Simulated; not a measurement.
Input, command and steps of a relaxation.

```yaml
crystal:
  lattice:
    - [4.090620892, 0.0, 0.0]
    - [-2.045310446, 3.5425816097, 0.0]
    - [0.0, 0.0, 7.0269875971]
  atoms:
    - { symbol: Sr, position: [0.0, 0.0, 0.0] }
    - { symbol: Zn, position: [0.6666666667, 0.3333333333, 0.370201411] }
    - { symbol: Zn, position: [0.3333333333, 0.6666666667, 0.629798589] }
    - { symbol: As, position: [0.6666666667, 0.3333333333, 0.7297594567] }
    - { symbol: As, position: [0.3333333333, 0.6666666667, 0.2702405433] }
basis:
  ecutwfc: 420
kpoints:
  mp_grid: { grid: [12, 12, 6] }
hamiltonian:
  xc: lda
scf:
  occupations: { method: gaussian, width: 0.01 }
output:
  forces: true
  stress: true
  eigenvalues: true
relax:
  adjacent_minimum: "off"
  f_tol: 0.01
  max_steps: 30
  cell: { stress_tol: 0.1, fix: [volume] }
```

```bash
dft run input.yaml --threads 2 --pin off --max-ram 5120MiB --backend cpu --events-out ev --progress --plain --runs-dir out
```

Computed with DFT LDA, scalar-relativistic, plane waves, PAW.

The volume is held at 0.97 times that of the relaxed cell.

Of 3 frames 3 are shown, positions in Å and forces in eV/Å; the SCF threshold varies from step to step. Steps run on the plane waves of an earlier cell, with a Pulay correction in the pressure. The basis is chosen afresh for the last frame, the zero of the energies, and at times for earlier ones too; energy and pressure step there, also at an unchanged geometry.

```xyz
5
Lattice="4.0906 0.0000 0.0000 -2.0453 3.5426 0.0000 0.0000 0.0000 7.0270" Properties=species:S:1:pos:R:3:forces:R:3 pbc="T T T" step=1 free_energy_over_end_meV_per_atom=0.22 pressure_GPa=2.28
Sr    0.0000    0.0000    0.0000    0.0000    0.0000    0.0000
Zn    2.0453    1.1809    2.6014    0.0000    0.0000   -0.0140
Zn    0.0000    2.3617    4.4256    0.0000    0.0000    0.0140
As    2.0453    1.1809    5.1280    0.0000    0.0000    0.0975
As    0.0000    2.3617    1.8990    0.0000    0.0000   -0.0975
5
Lattice="4.0956 0.0000 0.0000 -2.0478 3.5469 0.0000 0.0000 0.0000 7.0098" Properties=species:S:1:pos:R:3:forces:R:3 pbc="T T T" step=2 free_energy_over_end_meV_per_atom=0.00 pressure_GPa=2.16
Sr    0.0000    0.0000    0.0000    0.0000    0.0000    0.0000
Zn    2.0478    1.1823    2.5917    0.0000    0.0000    0.0099
Zn    0.0000    2.3646    4.4181    0.0000    0.0000   -0.0099
As    2.0478    1.1823    5.1266    0.0000    0.0000   -0.0065
As    0.0000    2.3646    1.8832    0.0000    0.0000    0.0065
5
Lattice="4.0956 0.0000 0.0000 -2.0478 3.5469 0.0000 0.0000 0.0000 7.0098" Properties=species:S:1:pos:R:3:forces:R:3 pbc="T T T" step=3 free_energy_over_end_meV_per_atom=0.00 pressure_GPa=2.16
Sr    0.0000    0.0000    0.0000    0.0000    0.0000    0.0000
Zn    2.0478    1.1823    2.5917    0.0000    0.0000    0.0098
Zn    0.0000    2.3646    4.4181    0.0000    0.0000   -0.0098
As    2.0478    1.1823    5.1266    0.0000    0.0000   -0.0064
As    0.0000    2.3646    1.8832    0.0000    0.0000    0.0064
```

It took 30 s on 2 threads of Arm Neoverse V2 (shared host), peak memory 0.59 GiB.